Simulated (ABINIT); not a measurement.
# Ti2Sn: relaxation of cell and atoms with PBEsol

The system is Ti2Sn.

```
Sn Ti
1.0
     4.65300    0.00000    0.00000
    -2.32650    4.02962    0.00000
     0.00000    0.00000    5.70000
Sn Ti
2 4
Cartesian
  2.3265 1.3432 4.2750
  0.0000 2.6864 1.4250
  0.0000 0.0000 2.8500
  0.0000 0.0000 0.0000
  2.3265 1.3432 1.4250
  0.0000 2.6864 4.2750
```

```
Program                     : ABINIT 10.8.3 (patched build)
Task                        : relaxation of cell and atoms
Functional                  : PBEsol
Potentials or basis         : JTH PAW PBE v2.0
Cutoff                      : 599 eV
k mesh                      : 5 × 5 × 4
Occupations                 : fermi-dirac, width 0.05 eV
Spin                        : no spin polarisation
Cell freedom (optcell)      : 2
Cutoff smearing ecutsm (Ha) : 0.5
Optimiser (ionmov)          : 2
Force stop (Ha/bohr)        : 0.0002
Fine-grid cutoff            : 1197.3 eV
```

* Relaxed volume: 17.75 Å³/atom
* Relaxed cell: a = 4.695 Å, b = 4.695 Å, c = 5.578 Å, α = 90.00°, β = 90.00°, γ = 120.00°
* Space group after relaxing (to 0.05 Å): P6_3/mmc (No. 194)
* Energy gained by relaxing: 7.7 meV/atom
* Ionic steps: 4
* Pressure after relaxing: 0.0 GPa
* Valence electrons inside the program's atomic spheres: Sn 12.22; Ti 10.15, 10.21

Step by step:
| step | energy change (eV) | largest force (eV/Å) | pressure (GPa) | volume (Å³) |
| --- | --- | --- | --- | --- |
| 1 | 0.0000 | 0.0000 | -0.17 | 106.87 |
| 2 | -0.0182 | 0.0000 | -0.20 | 106.82 |
| 3 | -0.0465 | 0.0000 | -0.04 | 106.49 |
| 4 | -0.0465 | 0.0000 | -0.03 | 106.48 |

Final structure:
```cif
data_structure
_symmetry_space_group_name_H-M 'P 1'
_symmetry_Int_Tables_number 1
_cell_length_a 4.6952
_cell_length_b 4.6952
_cell_length_c 5.5777
_cell_angle_alpha 90.000
_cell_angle_beta 90.000
_cell_angle_gamma 120.000
_cell_volume 106.48
loop_
_atom_site_label
_atom_site_type_symbol
_atom_site_fract_x
_atom_site_fract_y
_atom_site_fract_z
_atom_site_occupancy
Sn1 Sn 0.66667 0.33333 0.75000 1
Sn2 Sn 0.33333 0.66667 0.25000 1
Ti1 Ti 0.00000 0.00000 0.50000 1
Ti2 Ti 0.00000 0.00000 0.00000 1
Ti3 Ti 0.66667 0.33333 0.25000 1
Ti4 Ti 0.33333 0.66667 0.75000 1
```

Levels at points of the mesh, in eV from the Fermi level:
| k point | band 36 | band 37 | band 38 | band 39 | band 40 | band 41 |
| --- | --- | --- | --- | --- | --- | --- |
| (0.00, 0.00, 0.00) | -1.19 | -0.91 | -0.91 | 0.91 | 0.91 | 1.24 |
| (0.00, 0.00, 0.50) | -0.67 | -0.67 | -0.67 | 0.69 | 0.69 | 1.71 |

It took 4.9 min on 4 MPI ranks on AMD EPYC 7R43 64-Core Processor (Zen 3), with other jobs on the host, peak memory 0.68 GiB a rank.

Caveat: the PAW data sets were made with another functional, which shifts forces and pressure a little.
